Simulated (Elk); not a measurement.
**CaS (Oldhamite) under changes of volume**

One of the cells (22.979 Å³/atom); the others are scaled copies at fixed shape and fractional positions:

```
Ca S
1.0
     0.00000    2.84300    2.84300
     2.84300    0.00000    2.84300
     2.84300    2.84300    0.00000
Ca S
1 1
Direct
  0.00000 0.00000 0.00000
  0.50000 0.50000 0.50000
```

- Program: Elk 11.2.3 (patched build)
- Functional: LDA
- Potentials or basis: APW+lo converged
- rgkmax: 10
- k mesh: 8 × 8 × 8
- Occupations: fermi-dirac, width 0.05 eV
- Spin: no spin polarisation

| volume (Å³/atom) | energy over the lowest point (meV/atom) | gap on the mesh (eV) |
| --- | --- | --- |
| 21.600 | 0.00 | 1.98 |
| 22.060 | 2.57 | 2.04 |
| 22.519 | 8.79 | 2.09 |
| 22.979 | 18.29 | 2.14 |
| 23.439 | ? | ? |
| 23.898 | 45.75 | 2.23 |
| 24.358 | 63.16 | 2.26 |

Task: What does the run at 23.439 Å³/atom give?

Result: Energy over the lowest point 30.71 meV/atom; gap on the mesh 2.19 eV.

Worked out: A Birch-Murnaghan fit of order 3 (a polynomial in V^(-2/3)) to the other rows has its minimum at 21.53 Å³/atom, just outside them, with B0 = V·E''(V) = 68 GPa and B' = 4.2. It gives 30.72 meV/atom at 23.439 Å³/atom, against the run's 30.71. A parabola through the other rows of the gap, of slope 2.16 eV per unit of ln V there, gives 2.19 eV, against the run's 2.19.

Energies are extrapolated to zero smearing.

A mesh can miss the band edges.

Run times: 7 timed runs behind this (LDA equation of state; inputs of 2 atoms) needed 24 to 28 s of wall time each (median 25 s), on 4 threads of Arm Neoverse V1. Launch command: `OMP_NUM_THREADS=4 elk`. The hosts were shared with other jobs.
